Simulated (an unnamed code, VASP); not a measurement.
# GaSb: VASP beside the unnamed code, part 2 of 2

Aim: how closely do two programs agree when they are given the same cell, functional and k mesh? The cell is taken from a series of runs on this material, whose earlier steps may have relaxed, scaled, displaced or heated it; both programs get it as it stands.

VASP 6.6.1 and the unnamed code.

So far: Starting point; VASP: single point, PBEsol.

## 3. The unnamed code: single point, PBEsol

Level of this step: the unnamed code beside VASP: Kohn-Sham DFT, plane waves, PBEsol (unnamed code).

The unnamed code runs on its PAW soft_1 files.

The same cell, functional, mesh and smearing now go to the unnamed code, which takes its cutoff from its data sets.

input.yaml reads:

```yaml
crystal:
  lattice:
    - [0.0, 6.1115366303, 6.1115366303]
    - [6.1115366303, 0.0, 6.1115366303]
    - [6.1115366303, 6.1115366303, 0.0]
  atoms:
    - { symbol: Ga, position: [0.5061688164, 0.0005458292, -0.0121396364] }
    - { symbol: Ga, position: [0.4914540158, 0.0156460149, 0.4981630139] }
    - { symbol: Ga, position: [0.498469217, 0.494323889, -0.004634338] }
    - { symbol: Ga, position: [0.4993026142, 0.4943713075, 0.4999526821] }
    - { symbol: Ga, position: [0.0114609109, -0.00998688, -0.0097869435] }
    - { symbol: Ga, position: [-0.0047668252, -0.0049799875, 0.5090209184] }
    - { symbol: Ga, position: [0.0066617119, 0.4822895734, 0.0035406952] }
    - { symbol: Ga, position: [-0.0022992145, 0.5003574762, 0.4913737454] }
    - { symbol: Sb, position: [0.1220675725, 0.1273525862, 0.1239484657] }
    - { symbol: Sb, position: [0.1190103769, 0.1320921004, 0.6328483014] }
    - { symbol: Sb, position: [0.1206182841, 0.6381666475, 0.1145126864] }
    - { symbol: Sb, position: [0.1148687649, 0.6297955887, 0.6289830022] }
    - { symbol: Sb, position: [0.6370854563, 0.1173480311, 0.1182072107] }
    - { symbol: Sb, position: [0.6151855713, 0.1375841004, 0.6208212925] }
    - { symbol: Sb, position: [0.6329488902, 0.6152116629, 0.1315724152] }
    - { symbol: Sb, position: [0.6214601558, 0.6292691506, 0.6248176268] }
kpoints:
  mp_grid: { grid: [4, 4, 4] }
hamiltonian:
  xc: pbesol
  pseudopotentials: { kind: paw, paw: { folder: soft_1 }, xc_functional: pbe }
scf:
  occupations: { method: methfessel_paxton, width: 0.2 }
  lower_state_search: "off"
output:
  forces: true
  stress: true
  eigenvalues: true
  write_density: true
  write_potential: true
  elf: true
  volumetric_format: npy
```

Started as:

```
> dft run input.yaml --threads 8 --pin off --max-ram 16384MiB --backend cpu --events-out ev --progress --plain --runs-dir out
```

Numbers of over 12 decimals in the logs are rounded to 6 here.

Output:

```text
Engine: dft, aarch64-unknown-linux-gnu
Pseudopotentials: kind: paw
Pseudopotential: Ga, paw, valence charge 13, recommended cutoff 420 eV (normal), soft_1/Ga.paw
Pseudopotential: Sb, paw, valence charge 15, recommended cutoff 420 eV (normal), soft_1/Sb.paw
Functional definition: PBEsol
  exchange = pbesol_x
  correlation = pbesol_c
Crystal: 16 atoms, lattice volume = 456.543 Å³
Basis set: ecut = 420 eV, 8873 PW (Γ), exchange–correlation on 120×120×120 points (8 copies of the dense FFT grid, shifted against one another)
Bands: 135, of which v1, the nominal top of the filled ones, is band 112 counted from 1 (111 counted from 0)
Symmetry: 1 space group operations
Space group: P1 (ITA 1), of the structure as read, at distance tolerance 7.7e-5 Å
k-points: 36 of 64 (time reversal used)
Non-local potential: Ga, projectors of the file, l = 0: 2, l = 1: 2, l = 2: 3, l = 3: 1
Non-local potential: Sb, projectors of the file, l = 0: 2, l = 1: 2, l = 2: 2, l = 3: 1
PAW form: soft (Blöchl's): semilocal exchange-correlation on the pseudo side does not see the compensation charge
PAW frozen core: Ga, regenerated for the run's functional, and the local potential with it (the file was generated under x = pbe(κ = 0.804, μ = 0.219515), c = pbe(β = 0.066725))
PAW frozen core: Sb, regenerated for the run's functional, and the local potential with it (the file was generated under x = pbe(κ = 0.804, μ = 0.219515), c = pbe(β = 0.066725))
PAW one-centre angular grid: Ga, 590 points (default); XC on 64 Gauss nodes
PAW one-centre angular grid: Sb, 590 points (default); XC on 64 Gauss nodes
Initial density: superposition of atomic densities (chi_scale 0.1, normalization cell, long waves kept (reshape's long-wave potential 0.00 eV rms))
Initial wavefunctions: pseudopotential atomic-orbital guess
Functional: x = pbesol(κ = 0.804, μ = 0.123457), c = pbesol(β = 0.046)
SCF iter   1: F=—  HF=-81212.999171 eV  |F-HF|=—  |Δ(HF+E_count)|=         —  Δρ=3.16e-2  dr2=3.29e0  ethr=3.10e-3  ⟨swp⟩=6.2  Hψ=17995  notcnv=0
preconditioner: auto → Resta (q_TF=auto, 2.423 Å⁻¹)  ε∞=3.3  [insulator: Δε(μ)=0.147 eV  Ē_g=13.878 eV  σ=0.200 eV  W_gap=0.57  n_scr=112 (ndim 8)  ℏωp=20.9 eV  f_vac=0.007  D(μ)=0.41/eV (n_scr^D=0)  ε∞_Penn≈3.3]
SCF iter   2: F=—  HF=-81212.537987 eV  |F-HF|=—  |Δ(HF+E_count)|=   4.61e-1  S|Δr|=    0.00e0  Δρ=1.81e-2  dr2=1.14e0  ethr=1.47e-3  ⟨swp⟩=1.3  Hψ=5651  notcnv=0  defer=104
SCF iter   3: F=—  HF=-81212.325886 eV  |F-HF|=—  |Δ(HF+E_count)|=   2.12e-1  S|Δr|=    0.00e0  Δρ=1.68e-3  dr2=2.26e-2  ethr=5.07e-4  ⟨swp⟩=2.0  Hψ=5137  notcnv=0  defer=104
SCF iter   4: F=—  HF=-81212.333066 eV  |F-HF|=—  |Δ(HF+E_count)|=   7.18e-3  S|Δr|=    0.00e0  Δρ=9.14e-4  dr2=4.49e-3  ethr=1.01e-5  ⟨swp⟩=2.1  Hψ=8249  notcnv=0  defer=104
SCF iter   5: F=—  HF=-81212.336772 eV  |F-HF|=—  |Δ(HF+E_count)|=   3.71e-3  S|Δr|=    0.00e0  Δρ=6.77e-4  dr2=1.78e-3  ethr=2.01e-6  ⟨swp⟩=2.0  Hψ=6871  notcnv=0  defer=104
SCF iter   6: F=—  HF=-81212.335485 eV  |F-HF|=—  |Δ(HF+E_count)|=   1.29e-3  S|Δr|=    0.00e0  Δρ=1.19e-4  dr2=6.76e-5  ethr=7.94e-7  ⟨swp⟩=2.0  Hψ=6870  notcnv=0  defer=104
SCF iter   7: F=—  HF=-81212.335709 eV  |F-HF|=—  |Δ(HF+E_count)|=   2.24e-4  S|Δr|=    0.00e0  Δρ=4.07e-5  dr2=8.53e-6  ethr=3.02e-8  ⟨swp⟩=2.0  Hψ=8832  notcnv=0  defer=583
SCF iter   8: F=—  HF=-81212.335713 eV  |F-HF|=—  |Δ(HF+E_count)|=   4.75e-6  S|Δr|=    0.00e0  Δρ=1.38e-5  dr2=8.31e-7  ethr=3.81e-9  ⟨swp⟩=2.0  Hψ=7158  notcnv=0  defer=583
SCF iter   9: F=—  HF=-81212.335714 eV  |F-HF|=—  |Δ(HF+E_count)|=   5.97e-7  S|Δr|=    0.00e0  Δρ=7.81e-6  dr2=1.95e-7  ethr=4.46e-11  ⟨swp⟩=17.5  Hψ=49677  notcnv=0
SCF iter  10: F=-81212.335714 eV  HF=-81212.335714 eV  |F-HF|=1.31e-8  |Δ(HF+E_count)|=   1.68e-7  S|Δr|=    0.00e0  Δρ=1.42e-6  dr2=1.39e-8  ethr=4.46e-11  ⟨swp⟩=9.0  Hψ=31909  notcnv=0
SCF 1 converged in 10 iterations: F = -81212.335714 eV  dr2 = 1.39e-8
  greatest PAW one-centre occupation: 0.996 electrons in one spin orbital (limit 2), on the Sb atom at site 14 (counted from 0), in its partial waves of l = 2
SCF converged after 10 iterations
Stability not checked: this state was not tested for a lower state beside it, because cold or Methfessel-Paxton smearing, or corrected tetrahedra, fill the levels in a way that the test cannot read (fill_not_monotonic; see scf.lower_state_search)
Free energy (F): -81212.335714 eV
Harris-Foulkes:  -81212.335714 eV  (|F-HF|=1.31e-8)
Internal energy: -81212.342572 eV  (E = F + TS)
E sigma→0 (E₀):  -81212.337428 eV
Entropy (-TS):   0.006858 eV (0.429 meV/atom)
Fermi energy:    7.789847 eV
Step filling:    the computed levels leave a gap of 0.1323 eV = 0.7 smearing widths at the electron count; against every level under it full and every level over it empty, smearing changes F+E_penalty+E_count by +2.657 meV and its σ→0 estimate by +0.942 meV
--- Per-component energies (eV) ---
  E_band       = -2085.296081
  E_kinetic    = 2206.854489
  E_local      = -27061.870507  (includes V_loc(G=0)·N_el)
  E_nonlocal   = 2397.754067
  E_hartree    = 13834.287283
  E_xc         = -1283.283638
  E_vxc        = -1168.907582  (∫ρ·V_xc dr)
  E_paw        = -51366.187910  (= ΣΔE_a)
  E_vpaw       = -6127.706115  (= ΣTr[D̂ρ^β])
  E_aug_tail   = -0.000599  (compensation charges beyond the density's cutoff)
  E_ewald      = -19949.454430
  E_core_change = 9.558673  (= ΣΔE_core)
  E_smearing   = 0.006858  (= −TS)
  E_closure    = -0.000000  (closes the sum)
  Σ components = -81212.335714   (vs F -81212.335714, Δ=0.00e0)
--- Forces (eV/Å), atoms counted from 1 ---
  atom   1  Ga     0.31671452     0.40842178    -0.53984662
  atom   2  Ga    -0.68645520     0.04697891    -0.23827722
  atom   3  Ga     0.32618044     0.46207112     0.23779312
  atom   4  Ga     1.04510577    -0.44793191     0.47283377
  atom   5  Ga     1.35432199    -0.11126295     0.37458805
  atom   6  Ga     0.27526569    -0.35706887     0.51772379
  atom   7  Ga     0.71794333    -0.59507238     0.67325929
  atom   8  Ga     0.57891319    -0.07828384     0.30578295
  atom   9  Sb    -0.70677252     0.95042217    -0.61112438
  atom  10  Sb    -0.90233208    -0.65925352     0.15190905
  atom  11  Sb    -1.00100981     0.94003610    -0.90271738
  atom  12  Sb    -0.70012450     0.25496333    -0.20464577
  atom  13  Sb     0.32612893    -0.27277818    -0.23409498
  atom  14  Sb    -0.65069984     0.70167770    -0.12664700
  atom  15  Sb    -0.23913151    -0.88467938    -0.00571587
  atom  16  Sb    -0.05405342    -0.35823943     0.12917788
  max |Σ_I F_I| component: 5.01e-6 eV/Å
--- Stress (GPa, compression-positive) ---
        0.254749      -0.585411       0.293238
       -0.585411       0.374228      -1.343622
        0.293238      -1.343622       0.434394
  P = ⅓ Tr σ = 0.3545 GPa (3.545 kbar)
--- Band table (eV; the first three rows and the last of 36) ---
  k-point 0: bands = [... 108 lower, 6.7805, 7.5695, 7.7037, 7.7335, 7.8658, 7.9434, 8.0175, 8.1150, ... 19 higher]
  k-point 1: bands = [... 108 lower, 6.6421, 6.8397, 7.3886, 7.6307, 8.2010, 8.6474, 8.7057, 8.8746, ... 19 higher]
  k-point 2: bands = [... 108 lower, 6.9110, 6.9574, 7.1210, 7.2342, 8.4840, 8.5083, 9.0772, 9.1349, ... 19 higher]
  k-point 35: bands = [... 108 lower, 6.8690, 6.9691, 7.0270, 7.1633, 8.3311, 8.4133, 9.0195, 9.0493, ... 19 higher]
```

It took 65 s on 8 threads of Arm Neoverse V1, shared host; peak memory 3.3 GiB.

The run ends at a pressure of 0.35 GPa, with forces up to 1.6 eV/Å.

## 4. Side by side

Known differences besides the potentials themselves: the data sets hold 224 valence electrons in the unnamed code (on its PAW soft_1 files) and 144 in VASP; the cutoff is 420 eV in the unnamed code and 500 eV in VASP; the unnamed code makes its cores anew for this functional, VASP keeps those of its PBE data sets. Total energies have different zeros and are not compared.

The two programs side by side:

| quantity | unnamed code | VASP | difference |
| --- | --- | --- | --- |
| pressure (GPa) | 0.35 | 0.43 | -0.08 |

Forces on 7 of the 16 atoms, those with the largest forces and the largest differences (eV/Å; atoms numbered as in POSCAR):

| atom | unnamed code x, y, z | VASP x, y, z |
| --- | --- | --- |
| Ga4 | 1.045, -0.448, 0.473 | 1.056, -0.451, 0.475 |
| Ga5 | 1.354, -0.111, 0.375 | 1.367, -0.113, 0.380 |
| Ga7 | 0.718, -0.595, 0.673 | 0.726, -0.600, 0.683 |
| Sb9 | -0.707, 0.950, -0.611 | -0.715, 0.961, -0.619 |
| Sb10 | -0.902, -0.659, 0.152 | -0.910, -0.664, 0.153 |
| Sb11 | -1.001, 0.940, -0.903 | -1.012, 0.947, -0.912 |
| Sb14 | -0.651, 0.702, -0.127 | -0.657, 0.707, -0.127 |

The forces differ by 5.6 meV/Å r.m.s., which is 1.0 % of the r.m.s. force of 0.577 eV/Å (both taken over all components).

## 5. Outcome

* r.m.s. force difference (single point, PBEsol): 0.97 % of the r.m.s. force

In words: The r.m.s. force difference is 0.97 % of the r.m.s. force (single point, PBEsol), within the 3 % picked in this series as the mark of a large difference. The data sets hold unlike numbers of valence electrons (224 in the unnamed code and 144 in VASP), so part of the differences may come from the potentials. How closely two codes agree says nothing of how well the functional describes the real material.

[Lines on the potential files, build, host, timing and source positions are cut from VASP's logs without a mark.]

[Logs are printed without paths, hosts, clocks, repeated set-up lines and the standing remarks that a program may print on its own settings, such as how far it seeks lower states.]

[Hosts, paths, dates, database ids (printed as entryN), source tags and the programs' standing remarks are cut or masked in the printed files.]

[VASP runs that did not converge can be left out without a line of their own.]
